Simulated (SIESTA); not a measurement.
Set up this calculation in SIESTA 5.4.2, as the native input.

| Item | Value |
| --- | --- |
| Task | band structure |
| Functional | PBEsol |
| Potentials or basis | PseudoDojo 0.4 standard (PBEsol files) |
| Basis | DZP (energy shift 0.003 Ry; two zetas on semicore shells; d shell added on Ca) |
| Grid cutoff | 800 Ry |
| Energy shift | 0.003 Ry |
| k mesh | 5 × 4 × 6 |
| Occupations | fermi-dirac, width 0.05 eV |
| Spin | no spin polarisation |

The system is CaCl2 (Hydrophilite).

```
Ca Cl
1.0
     6.24000    0.00000    0.00000
     0.00000    6.43000    0.00000
     0.00000    0.00000    4.20000
Ca Cl
2 4
Direct
  0.50000 0.50000 0.50000
  0.00000 0.00000 0.00000
  0.22500 0.82500 0.50000
  0.77500 0.17500 0.50000
  0.72500 0.67500 0.00000
  0.27500 0.32500 0.00000
```

The input as run:

CaCl2.fdf

```
SystemName                      Hydrophilite
SystemLabel                     CaCl2
NumberOfSpecies                 2
NumberOfAtoms                   6
%block ChemicalSpeciesLabel
  1  20 Ca
  2  17 Cl
%endblock ChemicalSpeciesLabel

LatticeConstant                 1.0 Ang
%block LatticeVectors
     6.2400000000     0.0000000000     0.0000000000
     0.0000000000     6.4300000000     0.0000000000
     0.0000000000     0.0000000000     4.2000000000
%endblock LatticeVectors
AtomicCoordinatesFormat         Fractional
%block AtomicCoordinatesAndAtomicSpecies
     0.5000000000     0.5000000000     0.5000000000  1  Ca
     0.0000000000     0.0000000000     0.0000000000  1  Ca
     0.2250000000     0.8250000000     0.5000000000  2  Cl
     0.7750000000     0.1750000000     0.5000000000  2  Cl
     0.7250000000     0.6750000000     0.0000000000  2  Cl
     0.2750000000     0.3250000000     0.0000000000  2  Cl
%endblock AtomicCoordinatesAndAtomicSpecies

%block kgrid.MonkhorstPack
    5   0   0  0.0
    0   4   0  0.0
    0   0   6  0.0
%endblock kgrid.MonkhorstPack
XC.Functional                   GGA
XC.Authors                      PBEsol
PAO.BasisSize                   DZP
PAO.EnergyShift                 0.003 Ry
Mesh.Cutoff                     800 Ry
OccupationFunction              FD
ElectronicTemperature           0.05 eV
MaxSCFIterations                120
SCF.MustConverge                false
SCF.Mixer.Method                Pulay
SCF.Mixer.Weight                0.25
SCF.Mixer.History               8
SCF.DM.Tolerance                5.0e-05
SCF.H.Tolerance                 1.0e-03 eV
WriteForces                     true
Charge.Mulliken                 end
BandLinesScale                  ReciprocalLatticeVectors
%block BandLines
    1    0.000000   0.000000   0.000000  \Gamma
    9    0.000000   0.000000   0.500000  X
    6    0.500000   0.000000   0.500000  S
    9    0.500000   0.000000   0.000000  Y
    6    0.000000   0.000000   0.000000  \Gamma
    6    0.000000   0.500000   0.000000  Z
    9    0.000000   0.500000   0.500000  U
    6    0.500000   0.500000   0.500000  R
    9    0.500000   0.500000   0.000000  T
    6    0.000000   0.500000   0.000000  Z
    1    0.500000   0.000000   0.000000  Y
    6    0.500000   0.500000   0.000000  T
    1    0.000000   0.500000   0.500000  U
    6    0.000000   0.000000   0.500000  X
    1    0.500000   0.000000   0.500000  S
    6    0.500000   0.500000   0.500000  R
%endblock BandLines
%block PAO.Basis
  Ca 5
  n=3 0 2
    3.547 0.000
  n=4 0 2
    9.500 0.000
  n=3 1 2
    4.089 0.000
  n=4 1 1
    9.500
  n=3 2 1
    7.000
%endblock PAO.Basis
```

Potentials or basis: PseudoDojo 0.4 standard (PBEsol files), DZP (energy shift 0.003 Ry; two zetas on semicore shells; d shell added on Ca).

Launch:

```bash
$ siesta CaCl2.fdf > CaCl2.out 2>&1
```

It gave:

- Pressure: -0.9 GPa
- Largest force: 0.229 eV/Å
- Band gap on the k mesh: 5.20 eV, direct
- Band gap along the path: 5.20 eV, direct

Caveat: the basis of atomic orbitals isn't converged, which shifts pressures, moduli and gaps.

It took 68 s on 1 thread of Arm Neoverse V2, on a shared host, peak memory 0.57 GiB.
